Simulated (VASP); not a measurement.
# LaAgSb2 (P4/nmm) in VASP: notebook, part 2 of 2

VASP 6.6.1. The steps go on from the part before.

### 3 Relaxation of cell and atoms, PBEsol

This run uses another cell than the first one, of 25.54 Å³/atom, 0.952 times its volume.

Contents of INCAR:

```
SYSTEM = LaAgSb2
ALGO     = Normal         ! electronic algorithm
EDIFF    = 1E-7           ! SCF threshold, eV
EDIFFG   = -0.005         ! ionic threshold
ENCUT    = 600            ! plane-wave cutoff, eV
GGA      = PS             ! functional
IBRION   = 2              ! ionic algorithm
ISIF     = 3              ! what is computed and relaxed
ISMEAR   = 1              ! smearing method
KPAR     = 2            
LASPH    = .TRUE.         ! aspherical terms in the spheres
LCHARG   = .FALSE.        ! write CHGCAR
LREAL    = .FALSE.        ! projectors in reciprocal space
LWAVE    = .FALSE.        ! write WAVECAR
NELM     = 80             ! most SCF steps
NSW      = 90             ! ionic steps
PREC     = Accurate       ! precision mode
SIGMA    = 0.1            ! smearing width, eV
```

Contents of KPOINTS:

```
k-points
0
G
  8 8 4
  0 0 0
```

Contents of POSCAR:

```
LaAgSb2                                 
1.0
    4.3713781171     -0.0000000000     -0.0000000000
   -0.0000000000      4.3713781171      0.0000000000
   -0.0000000000      0.0000000000     10.6914113958
  La              Ag              Sb            
     2     2     4
Direct
     0.0000000000000000    0.5000000000000000    0.2587494619601078
     0.5000000000000000    0.0000000000000000    0.7412505380398920
     0.0000000000000000    0.0000000000000000    0.0000000000000000
     0.5000000000000000    0.5000000000000000    0.0000000000000000
     0.0000000000000000    0.5000000000000000    0.8299200304684994
     0.5000000000000000    0.0000000000000000    0.1700799695315006
     0.0000000000000000    0.0000000000000000    0.5000000000000000
     0.5000000000000000    0.5000000000000000    0.5000000000000000
```

Potentials or basis: VASP PAW PBE potentials, release 64 (La, Ag, Sb).

On the command line:

```
$ cat potpaw_PBE.64/La/POTCAR potpaw_PBE.64/Ag/POTCAR potpaw_PBE.64/Sb/POTCAR > POTCAR
$ mpirun -np 2 vasp_std > vasp.out
```

OUTCAR:

```text
SYSTEM = LaAgSb2
   EDIFF = 1E-7
   EDIFFG = -0.005
   ENCUT = 600
   GGA = PS
   IBRION = 2
   ISIF = 3
   ISMEAR = 1
   LASPH = .TRUE.
   LREAL = .FALSE.
   NELM = 80
   NSW = 90
   PREC = Accurate

 ion  position               nearest neighbor table
   1  0.000  0.500  0.259-   6 3.23   6 3.23   6 3.23   6 3.23   7 3.38   8 3.38   8 3.38   7 3.38
                             4 3.53   3 3.53   4 3.53   3 3.53
   2  0.500  0.000  0.741-   5 3.23   5 3.23   5 3.23   5 3.23   8 3.38   8 3.38   7 3.38   7 3.38
                             3 3.53   4 3.53   4 3.53   3 3.53
   3  0.000  0.000  0.000-   5 2.84   6 2.84   5 2.84   6 2.84   4 3.09   4 3.09   4 3.09   4 3.09
                             2 3.53   1 3.53   2 3.53   1 3.53
   4  0.500  0.500  0.000-   5 2.84   6 2.84   6 2.84   5 2.84   3 3.09   3 3.09   3 3.09   3 3.09
                             1 3.53   2 3.53   2 3.53   1 3.53
   5  0.000  0.500  0.830-   3 2.84   4 2.84   3 2.84   4 2.84   2 3.23   2 3.23   2 3.23   2 3.23

   6  0.500  0.000  0.170-   3 2.84   4 2.84   4 2.84   3 2.84   1 3.23   1 3.23   1 3.23   1 3.23

   7  0.000  0.000  0.500-   8 3.09   8 3.09   8 3.09   8 3.09   2 3.38   2 3.38   1 3.38   1 3.38
[... 214 lines left out ...]
      2     -24.0114      2.00000
      3      -7.9846      2.00000
      4      -7.8760      2.00000
      5      -7.7190      2.00000
      6      -7.7190      2.00000
[... 973 lines left out ...]
     37      10.4956      0.00000
     38      10.5028      0.00000

 [... further k-points ...]

------------------------ aborting loop because EDIFF is reached ----------------------------------------

  FORCE on cell =-STRESS in cart. coord.  units (eV):
  Direction    XX          YY          ZZ          XY          YZ          ZX
  --------------------------------------------------------------------------------------
  -------------------------------------------------------------------------------------
  Total       -0.0022932     -0.0022932     -0.0125204      0.0000000      0.0000000      0.0000000
  in kB       -0.0179840     -0.0179840     -0.0981876      0.0000000      0.0000000      0.0000000
  external PRESSURE =      -0.0447186 kB  Pullay stress =       0.0000000 kB

 VOLUME and BASIS-vectors are now :
 -----------------------------------------------------------------------------
  energy-cutoff  :      600.00
  volume of cell :      204.30
      direct lattice vectors                 reciprocal lattice vectors
     4.371378117  0.000000000  0.000000000     0.228760810  0.000000000  0.000000000
     0.000000000  4.371378117  0.000000000     0.000000000  0.228760810  0.000000000
     0.000000000  0.000000000 10.691411396     0.000000000  0.000000000  0.093533020

 POSITION                                       TOTAL-FORCE (eV/Angst)
 -----------------------------------------------------------------------------------
      0.00000      2.18569      2.76640         0.000000      0.000000     -0.001356
      2.18569      0.00000      7.92501         0.000000      0.000000      0.001356
      0.00000      0.00000      0.00000        -0.000000      0.000000      0.000000
      2.18569      2.18569      0.00000         0.000000      0.000000      0.000000
      0.00000      2.18569      8.87302         0.000000      0.000000      0.002625
      2.18569      0.00000      1.81839         0.000000      0.000000     -0.002625
      0.00000      0.00000      5.34571         0.000000     -0.000000      0.000000
      2.18569      2.18569      5.34571         0.000000      0.000000      0.000000
 -----------------------------------------------------------------------------------
    total drift:                                0.000000      0.000000     -0.000000

  FREE ENERGIE OF THE ION-ELECTRON SYSTEM (eV)
  ---------------------------------------------------
  free  energy   TOTEN  =       -41.7528072989 eV

  energy  without entropy=      -41.7552974588  energy(sigma->0) =      -41.75363735

 reached required accuracy - stopping structural energy minimisation
```

Run time: 4.4 min. Hardware: 2 MPI ranks of AMD EPYC 9R45 (Zen 5), shared host; peak memory 0.62 GiB.

Results:

```yaml
Free_energy: -41.7528 eV
Pressure_after_relaxing: 0.0 GPa
Band_gap_on_the_k_mesh: none (metal or under the smearing width)
```

Forces on the atoms (eV/Å):
```
La   0.000  0.000 -0.001
La   0.000  0.000  0.001
Ag   0.000  0.000  0.000
Ag   0.000  0.000  0.000
Sb   0.000  0.000  0.003
Sb   0.000  0.000 -0.003
Sb   0.000  0.000  0.000
Sb   0.000  0.000  0.000
```

Final structure:
```
La Ag Sb
1.0
     4.37138    0.00000    0.00000
     0.00000    4.37138    0.00000
     0.00000    0.00000   10.69141
La Ag Sb
2 2 4
Direct
  0.00000 0.50000 0.25875
  0.50000 0.00000 0.74125
  0.00000 0.00000 0.00000
  0.50000 0.50000 0.00000
  0.00000 0.50000 0.82992
  0.50000 0.00000 0.17008
  0.00000 0.00000 0.50000
  0.50000 0.50000 0.50000
```

Caveat: the relaxation stopped at its first step, so nothing moved; the PAW data sets were made with another functional, which shifts forces and pressure a little. Spin-orbit coupling is left out, which matters for the levels of La, Sb.
